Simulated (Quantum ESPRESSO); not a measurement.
A run of Quantum ESPRESSO 7.5:

pw.in

```
&CONTROL
  calculation = 'vc-relax'
  prefix = 'pwscf'
  outdir = './tmp'
  pseudo_dir = './pseudo'
  tprnfor = .true.
  tstress = .true.
  disk_io = 'low'
  nstep = 40
  forc_conv_thr = 0.0004
  etot_conv_thr = 1d-05
/
&SYSTEM
  ibrav = 0
  nat = 2
  ntyp = 2
  ecutwfc = 64
  ecutrho = 515
  nbnd = 22
  occupations = 'smearing'
  smearing = 'fd'
  degauss = 0.00367493
/
&ELECTRONS
  conv_thr = 4d-10
  electron_maxstep = 120
  mixing_beta = 0.5
/
&IONS
  ion_dynamics = 'bfgs'
/
&CELL
  cell_dynamics = 'bfgs'
  press = 300
  press_conv_thr = 0.3
/
ATOMIC_SPECIES
Au   196.9666 au_pbesol_v1.uspp.F.UPF
Ag   107.8682 ag_pbesol_v1.4.uspp.F.UPF
CELL_PARAMETERS bohr
   5.5466609953    0.0000000000    0.0000000000
  -2.7733304977    4.8035493281    0.0000000000
   0.0000000000    0.0000000000    8.8758641779
ATOMIC_POSITIONS bohr
Au     2.7733304979    1.6011831092    0.0000000000
Ag     0.0000000000    0.0000000000    4.4379320889
K_POINTS automatic
10 10 6 0 0 0
```

Potentials or basis: GBRV 1.5 PBEsol.

Command:

```console
$ OMP_NUM_THREADS=1 mpirun -n 2 pw.x -nk 2 -in pw.in > pw.out
```

Hardware: 2 MPI ranks on Intel(R) Xeon(R) Platinum 8559C (Emerald Rapids) (shared host).

Q: Estimate the wall time of this run.

A: It took 2 min on 2 MPI ranks on Intel(R) Xeon(R) Platinum 8559C (Emerald Rapids), with other jobs on the host, peak memory 0.48 GiB a rank. Counts: scf iterations 57, k pools 2, bands 22, ion steps 6, k points 56, g dense 46475.
